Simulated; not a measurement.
Crystal: YbB6.

```
Yb B
1.0
     4.14440    0.00000    0.00000
     0.00000    4.14440    0.00000
     0.00000    0.00000    4.14440
Yb B
1 6
Direct
  0.00000 0.00000 0.00000
  0.50000 0.50000 0.79300
  0.50000 0.50000 0.20700
  0.50000 0.79300 0.50000
  0.79300 0.50000 0.50000
  0.50000 0.20700 0.50000
  0.20700 0.50000 0.50000
```

Base run:

```yaml
Program: an electronic-structure code
Functional: PBE
Potentials_or_basis: built-in PAW
Cutoff: "420 eV (not typed: the program's choice for these potentials)"
k_mesh: 6 × 6 × 6
Occupations: fermi-dirac, width 0.05 eV
Spin: collinear spin, ferromagnetic start
Starting_moments: "[2.0, 0.0, 0.0, 0.0, 0.0, 0.0, 0.0] μB"
Fixed_moment: 2 μB
```

Its results: pressure 0.2 GPa; site moments Yb +0.78; B +0.06 μB; largest force 2.451 eV/Å.

Task: The run is repeated on the same cell with these changes: fixed moment from 2 μB to 0.8 μB; moments at the start from [2.0, 0.0, 0.0, 0.0, 0.0, 0.0, 0.0] to [0.8, 0.0, 0.0, 0.0, 0.0, 0.0, 0.0]. What comes out?

Result: Pressure -0.6 GPa; site moments Yb +0.44; B +0.01 μB; largest force 1.847 eV/Å.

Caveats: the total moment is fixed, so each spin has its own Fermi level; forces of over 1 eV/Å show positions far from the minimum, so gaps and moduli don't describe the material at rest; the thresholds are loose for stress.

Of two timed runs behind this (PBE single point; inputs of 7 atoms), the shorter needed 3.6 s of wall time and the longer 4.1 s, on 4 threads of Arm Neoverse V1. Launch command: `dft run input.yaml --threads 4 --pin off --max-ram 11264MiB --backend cpu --events-out ev --progress --plain --runs-dir out`. The hosts were shared with other jobs. The program was a development build.
